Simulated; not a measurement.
# CdTe (F-43m): further runs, part 2 of 2

## Step 4: Berry-phase polarisation, HSE06

input.yaml reads:

```yaml
crystal:
  lattice:
    - [0.0, 3.205, 3.205]
    - [3.205, 0.0, 3.205]
    - [3.205, 3.205, 0.0]
  atoms:
    - { symbol: Te, position: [0.75, 0.75, 0.75] }
    - { symbol: Cd, position: [0.0, 0.0, 0.0] }
hamiltonian:
  xc: hse06
  pseudopotentials: { kind: paw }
kpoints:
  mp_grid: { grid: [5, 5, 5] }
scf:
  occupations: { method: fixed }
output:
  forces: true
  stress: true
  eigenvalues: true
  polarization: {}
  write_density: true
  write_potential: true
  elf: true
  volumetric_format: npy
```

Potentials or basis: built-in PAW.

On the command line:

```sh
dft run input.yaml --threads 1 --pin off --max-ram 2560MiB --backend cpu --events-out ev --progress --plain --runs-dir out
```

Log:

```text
Warning: output.stress: scf.convergence.dr2_threshold = 1e-7 eV (the SCF's general default) is looser than the 2e-10 eV advised for a printed stress (1e-10 eV for each atom of the cell: 2). What an SCF threshold leaves in a stress goes as its square root, and in the free energy as the threshold itself, and one threshold admits the most on a small cell: of the crystals measured, under no hybrid functional and no lock of the moments, on runs that ended without the residual-converged pass, on stresses that held no estimate of that error, the worst erred by over 100 MPa in a component at 1e-7 eV an atom and by under 5 at 1e-10. Set scf.convergence.dr2_threshold to 2e-10 eV or tighter. The threshold is an SCF's pass mark: one that does not reach it within its budget of iterations ends unconverged, or closes short of it on a stop that the run arms, and scf.convergence.dr2_threshold's page says what that costs each kind of run
Warning: output.stress: scf.exx.energy_threshold = 1e-6 eV is looser than the 2e-8 eV advised for a stress under a hybrid functional (1e-8 eV for each atom of the cell: 2). Every SCF of the exchange loop can meet its threshold on dr2 while the loop round them stops early: no threshold on dr2 bounds what that leaves in the stress. Set scf.exx.energy_threshold to 2e-8 eV or tighter. The threshold is the loop's pass mark: a loop that does not reach it within its budget of cycles ends unconverged, and scf.exx.energy_threshold's page has the law
Warning: RAYON_NUM_THREADS=1 ignored (pool sized by the plan → 1); use --threads N
Engine: dft, aarch64-unknown-linux-gnu
Pseudopotentials: kind: paw
Pseudopotential: Te, paw, valence charge 16, recommended cutoff 420 eV (normal), Te.paw
Pseudopotential: Cd, paw, valence charge 20, recommended cutoff 420 eV (normal), Cd.paw
Functional definition: HSE06
  parameter a = 0.25
  parameter omega = 0.11/bohr
  exchange = pbe_x - a*pbe_x_sr(omega) + a*exact_x_sr(omega)
  correlation = pbe_c
davidson cushion auto → on  (no smearing: the cushion is to keep the highest requested band from converging to the state above it; pin scf.eigensolver.cushion to override)
Crystal: 2 atoms, lattice volume = 65.844 Å³
Basis set: ecut = 420 eV, 1243 PW (Γ), exchange–correlation on 64×64×64 points (8 copies of the dense FFT grid, shifted against one another)
Bands: 22, of which v1, the nominal top of the filled ones, is band 18 counted from 1 (17 counted from 0)
Symmetry: 24 space group operations
Space group: F-43m (ITA 216), of the structure as read, at distance tolerance 4.0e-5 Å
k-points: 10 of 125 (time reversal used)
Non-local potential: Te, projectors of the file, l = 0: 2, l = 1: 2, l = 2: 2, l = 3: 2
Non-local potential: Cd, projectors of the file, l = 0: 3, l = 1: 2, l = 2: 2, l = 3: 1
PAW form: soft (Blöchl's): semilocal exchange-correlation on the pseudo side does not see the compensation charge
PAW frozen core: Te, regenerated for the run's functional, and the local potential with it (the file was generated under x = pbe(κ = 0.804, μ = 0.2195149727645171), c = pbe(β = 0.06672455060314922))
[... 51 lines left out ...]
  E_xc         = -241.563023
  E_vxc        = -259.757130  (∫ρ·V_xc dr)
  E_exx        = -133.606663  (= α·E_x^exact, valence–valence)
  E_paw        = -8681.856969  (= ΣΔE_a)
  E_vpaw       = -816.556051  (= ΣTr[D̂ρ^β])
  E_aug_tail   = -0.000209  (compensation charges beyond the density's cutoff)
  E_ewald      = -3954.745301
  E_core_change = -0.782715  (= ΣΔE_core)
  E_smearing   = -0.000000  (= −TS)
  E_closure    = 0.000000  (closes the sum)
  Σ components = -15243.579665   (vs F -15243.579665, Δ=0.00e0)
--- Forces (eV/Å), atoms counted from 1 ---
  atom   1  Te     0.00000000    -0.00000000     0.00000000
  atom   2  Cd    -0.00000000     0.00000000    -0.00000000
  max |Σ_I F_I| component: 1.31e-16 eV/Å
--- Stress (GPa, compression-positive) ---
        3.364185       0.000000      -0.000000
        0.000000       3.364185       0.000000
       -0.000000       0.000000       3.364185
  P = ⅓ Tr σ = 3.3642 GPa (33.642 kbar)
--- Band table (eV; the first three rows and the last of 10) ---
  k-point 0: bands = ["-99.9621", "-59.6806", "-59.6806", "-59.6806", "-30.8864", "-30.8864", "-30.8864", "-30.8747", "-30.8747", "-4.9235", "-2.2869", "-2.2869", "-2.2869", "-1.9967", "-1.9967", "7.4539", "7.4539", "7.4539", "9.2074", "12.9014", "12.9014", "12.9014"]
  k-point 1: bands = ["-99.9622", "-59.6806", "-59.6806", "-59.6805", "-30.8865", "-30.8863", "-30.8863", "-30.8747", "-30.8747", "-4.7699", "-2.2594", "-2.2594", "-2.1291", "-1.9984", "-1.9984", "5.1864", "7.1060", "7.1060", "10.3327", "13.2823", "13.3855", "13.3855"]
  k-point 2: bands = ["-99.9622", "-59.6806", "-59.6806", "-59.6803", "-30.8865", "-30.8862", "-30.8862", "-30.8745", "-30.8745", "-4.5381", "-2.2224", "-2.2224", "-1.9916", "-1.9916", "-1.6463", "2.8944", "6.6429", "6.6429", "10.1948", "13.5328", "13.5328", "15.2573"]
  k-point 9: bands = ["-99.9622", "-59.6805", "-59.6805", "-59.6803", "-30.8866", "-30.8862", "-30.8859", "-30.8746", "-30.8743", "-4.4133", "-2.1649", "-2.1551", "-2.0367", "-1.9896", "-1.3307", "2.9541", "4.7867", "5.4989", "12.3704", "12.6111", "13.6648", "16.1419"]
--- Formal polarisation (Berry phase): one branch of a lattice of values; only differences between neighbouring runs are physical ---
  axis  mesh            electronic          ionic      p = total  spread (rad)  least overlap  resolved gap  δp at fixed H ≤   (phases in cycles; p mod 2; gap in eV; gap and δp judge the states as solved, not the mesh's step, its correction or the SCF's stop)
  b1    5×5×5           0.50000000    12.00000000    12.50000000      0.234484         0.7755        1.7535           2.9e-6
  b2    5×5×5           0.50000000    12.00000000    12.50000000      0.234484         0.7755        1.7535           2.9e-6
  b3    5×5×5           0.50000000    12.00000000    12.50000000      0.234484         0.7755        1.7535           2.9e-6
  quantum along a1:   0.13767622 e/Å² =   220.581621 µC/cm²
  quantum along a2:   0.13767622 e/Å² =   220.581621 µC/cm²
  quantum along a3:   0.13767622 e/Å² =   220.581621 µC/cm²
  P = (  1.21689735,   1.21689735,   1.21689735) e/Å² = ( 1949.684500,  1949.684500,  1949.684500) µC/cm²  (mod the quanta)
```

rho_z.tsv:

```text
# z_ang	rho[e/angstrom^3]
# format = dft-planar-average/11
# lattice	0.000000000	3.205000000	3.205000000
# lattice	3.205000000	0.000000000	3.205000000
# lattice	3.205000000	3.205000000	0.000000000
# sites	2
# site	52	4.807500000	4.807500000	4.807500000
# site	48	0.000000000	0.000000000	0.000000000
0.000000	1.282262e0
0.141642	1.194957e0
0.283285	1.009854e0
0.424927	7.746300e-1
0.566569	5.422592e-1
0.708212	3.519363e-1
[... 24 lines left out ...]
4.249270	1.141133e0
4.390912	1.254361e0
```

It took 1.9 min on 1 thread of Arm Neoverse V2, shared host; peak memory 1.3 GiB.

What came out:

```yaml
Free_energy: -15243.5797 eV
Pressure: 3.4 GPa
Band_gap_on_the_k_mesh: 1.75 eV, direct
```

Caveat: odd divisions of the mesh miss points on the zone boundary, where band edges often lie, so the gap on the mesh can be too wide; spin-orbit coupling is left out, which moves the levels of the heavy elements; the PAW data sets come from PBE, with cores solved anew for the run's functional, which leaves a small shift of forces and pressure; the thresholds are loose for stress.

## Step 5: For comparison

An earlier run on the cell as given: functional PBE; potentials or basis built-in PAW; cutoff 420 eV (not typed: the program's choice for these potentials); k mesh 7 × 7 × 7; occupations fermi-dirac, width 0.05 eV; no spin polarisation.

* Pressure: 4.2 GPa
* Band gap on the k mesh: 0.87 eV, direct

## Step 6: The runs side by side

| task | level | spin | cell | k mesh | smearing | points for each segment of the path | gap on the mesh (eV) | pressure (GPa) |
| --- | --- | --- | --- | --- | --- | --- | --- | --- |
| band structure | RPBE | SOC, no magnetisation | volume scaled by 0.92 | 7 × 7 × 7 | fixed | 14 | 1.01 | 11.6 |
| Berry-phase polarisation | HSE06 | off | as given | 5 × 5 × 5 | fixed | - | 1.75 | 3.4 |
| single point | PBE | off | as given | 7 × 7 × 7 | fermi-dirac 0.05 eV | - | 0.87 | 4.2 |

Alike in all rows: potentials or basis built-in PAW; cutoff (eV) 420.

Caveats: the PAW data sets come from PBE, with cores solved anew for the run's functional, which leaves a small shift of forces and pressure (some runs); odd divisions of the mesh miss points on the zone boundary, where band edges often lie, so the gap on the mesh can be too wide (some runs); spin-orbit coupling is left out, which moves the levels of the heavy elements (some runs); the thresholds are loose for stress (some runs).

Total energies depend on the potentials used, so only differences within one code and one set of settings carry meaning.

## Step 7: Comparison with measurements

Step 4. Measured gap of CdTe: 1.607 eV (0 K; a printed reference work, data compilation). This calculation gives 1.75 eV (+0.15 eV). Spin-orbit coupling on Cd, Te is left out. The value is that of HSE06, without temperature or zero-point motion.
